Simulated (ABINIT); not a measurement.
Runs of ABINIT 10.8.3 (patched build) on TlI. Symmetry: Pm-3m, No. 221, cubic system. The conventional cell has a = 4.198 Å, b = 4.198 Å, c = 4.198 Å, α = 90.00°, β = 90.00°, γ = 90.00°. Around Tl (site symmetry m-3m) lie 8 I at 3.64 Å. I (site symmetry m-3m) has 8 Tl at 3.64 Å as nearest neighbours. 

```csv
task,level,potentials or basis,cell,cutoff (eV),fine-grid cutoff,gap on the mesh (eV),pressure (GPa)
band structure,LDA,JTH PAW LDA v2.0,as given,599,1197.3 eV,1.46,-2.2
single point,PBEsol,PseudoDojo NC SR PBEsol v0.4.1 standard,"atoms moved at random, drawn with an rms of 0.05 Å",952,-,1.52,-0.9
band structure,PBEsol,PseudoDojo NC SR PBEsol v0.4.1 standard,as given,952,-,1.52,-0.9
single point,PBEsol,PseudoDojo NC SR PBEsol v0.4.1 standard,as given,952,-,1.52,-0.9
band structure,r2SCAN,JTH PAW PBE v2.0,as given,707,1306.15 eV,(a),0.5
```

Alike in all rows: no spin polarisation; k mesh 6 × 6 × 6; smearing fermi-dirac 0.05 eV.

Question: Fill in the values left out.

Answer: (a) 1.95.

Caveats: spin-orbit coupling is left out, which as a rule narrows the gap of such compounds by several tenths of an eV; the PAW data sets were made with another functional, which shifts forces and pressure a little (some runs).

A k mesh can miss the band edges, and the runs leave out spin-orbit coupling on I, Tl.

Wall times with 2 atoms in the input: LDA band structure, 40 s; PBEsol band structure, 50 s; PBEsol single point (2 runs), 20 s to 1.9 min each; r2SCAN band structure, 3.4 min. They ran on 4 MPI ranks of AMD EPYC 7R43 (Zen 3). Launch command: `mpirun --bind-to none -np 4 abinit run.abi > log 2>&1`. The times give a sense of scale, and aren't a controlled comparison. The hosts were shared with other jobs, which can slow a run.
